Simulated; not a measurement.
# Te2Pd (Merenskyite): further runs on the relaxed cell

One table from this session's results is given with a row withheld; the runs are named, their logs left out.

The COD entry's cell or inner coordinates are ideal or old and differ from later refinements, so a difference from it is no clean test against experiment.

Program: an electronic-structure code. Level of theory: DFT PBE+D3(BJ), scalar-relativistic, plane waves, PAW. These are calculated values, not measurements.

2 further runs of the same task are left out: 2 set aside as unsound or not needed.

## Starting point

The structure is trigonal, space group P-3m1 (No. 164). Conventional cell: a = 4.048 Å, b = 4.048 Å, c = 5.047 Å, α = 90.00°, β = 90.00°, γ = 120.00°. Around Te (site symmetry 3m) lie 3 Pd at 2.71 Å. Pd (site symmetry -3m) is surrounded by 6 Te at 2.71 Å.

Structure file:

```
CELL_PARAMETERS angstrom
4.04774 0.00000 0.00000
-2.02387 3.50544 0.00000
0.00000 0.00000 5.04722
ATOMIC_POSITIONS crystal
Te 0.33333 0.66667 0.27227
Te 0.66667 0.33333 0.72773
Pd 0.00000 0.00000 0.00000
```

This cell was relaxed beforehand with the same method: volume 23.87 Å³/atom, gap on the mesh none (metal).

The first run:

Contents of input.yaml:

```yaml
crystal:
  lattice:
    - [4.0068464784, 0.0, 0.0]
    - [-2.0034232392, 3.4700308394, 0.0]
    - [0.0, 0.0, 4.9962368127]
  atoms:
    - { symbol: Te, position: [0.3333333333, 0.6666666667, 0.2722676333] }
    - { symbol: Te, position: [0.6666666667, 0.3333333333, 0.7277323667] }
    - { symbol: Pd, position: [0.0, 0.0, 0.0] }
basis:
  ecutwfc: 420
kpoints:
  mp_grid: { grid: [12, 12, 8] }
hamiltonian:
  xc: pbe
  dispersion: d3bj
scf:
  occupations: { method: gaussian, width: 0.1 }
output:
  forces: true
  stress: true
  eigenvalues: true
relax:
  adjacent_minimum: "off"
  f_tol: 0.01
  max_steps: 30
  cell: { stress_tol: 0.1, fix: [volume] }
```

On the command line:

```sh
dft run input.yaml --threads 1 --pin off --max-ram 2560MiB --backend cpu --events-out ev --progress --plain --runs-dir out
```

Steps of the session up to this table: Point at V/V0 = 0.97; The cell scaled to 1.03 of its volume; Point at V/V0 = 0.94; Volume × 1.06; The cell scaled to 0.91 of its volume; The cell scaled to 1.10 of its volume; The cell scaled to 0.88 of its volume.

One of the session's tables, all rows but one given; the rest of the session is left out.

It belongs to the step «Fit of the equation of state». 

```
volume (Å³/atom)  energy above the lowest point (meV/atom)  pressure (GPa)
          21.007                                     105.9           13.74
          21.723                                      55.0            9.21
          22.440                                      22.5            5.48
          23.156                                       5.1            2.44
          23.872                                       0.0           -0.02
          24.588                                         ?               ?
          25.304                                      16.8           -3.46
          26.259                                      41.4           -4.72
```

Q: Estimate the row for volume (Å³/atom) = 24.588 from the others.

Worked estimate for «energy above the lowest point (meV/atom)». A straight line through the neighbours (23.872, 0.0) and (25.304, 16.8) gives 0.0 + (16.8 − 0.0) × (24.588 − 23.872) / (25.304 − 23.872) = 8.4; a parabola fitted to 4 rows on both sides gives 4.9.

The run gave: energy above the lowest point (meV/atom): 4.6; pressure (GPa): -1.97. In «energy above the lowest point (meV/atom)» the line misses by +3.8 and the parabola by +0.3.

Wall time of the runs with 3 atoms in the input, where recorded: PBE+D3(BJ) fixed-volume relaxation (7 runs), 29 to 42 s each; PBE+D3(BJ) cell relaxation, 35 s. They ran on one thread of Intel Xeon 6975P-C (Granite Rapids). The times give a sense of scale, and aren't a controlled comparison. The hosts were shared with other jobs. The program was a development build.
